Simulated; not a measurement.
HgPt: what a set of calculations says

Plane-wave DFT with scalar-relativistic PAW potentials. The crystal relaxes under PBE to P4/mmm with a = 3.030 Å, c = 3.933 Å, 18.06 Å³/atom. No spin polarisation.

```cif
data_structure
_symmetry_space_group_name_H-M 'P 1'
_symmetry_Int_Tables_number 1
_cell_length_a 3.0304
_cell_length_b 3.0304
_cell_length_c 3.9334
_cell_angle_alpha 90.000
_cell_angle_beta 90.000
_cell_angle_gamma 90.000
_cell_volume 36.12
loop_
_atom_site_label
_atom_site_type_symbol
_atom_site_fract_x
_atom_site_fract_y
_atom_site_fract_z
_atom_site_occupancy
Hg1 Hg 0.00000 0.00000 0.00000 1
Pt1 Pt 0.50000 0.50000 0.50000 1
```

Each line comes from a run of its own, at the level named and at that level's relaxed cell.

- Compression. PBEsol: B0 = 177 GPa, B' = 5.6.
- Elasticity. PBEsol: B = 177, G = 40, E = 112 GPa, ν = 0.39 (Hill).
- Under pressure. PBEsol: at 60 GPa the volume is 82.2 % of its rest value, relaxed within the start's symmetry (group found there: P4/mmm).

All values are for 0 K without zero-point motion.

Spin–orbit coupling is left out, which can shift energies with elements as heavy as these.

Timing: 16 of the runs behind this (inputs of 2 atoms) took 18 s to 4.3 min of wall time each (median 25 s), on one thread of various Arm Neoverse and Intel Xeon processors (where recorded). Some hosts were shared, so the times are rough. The program was a development build.
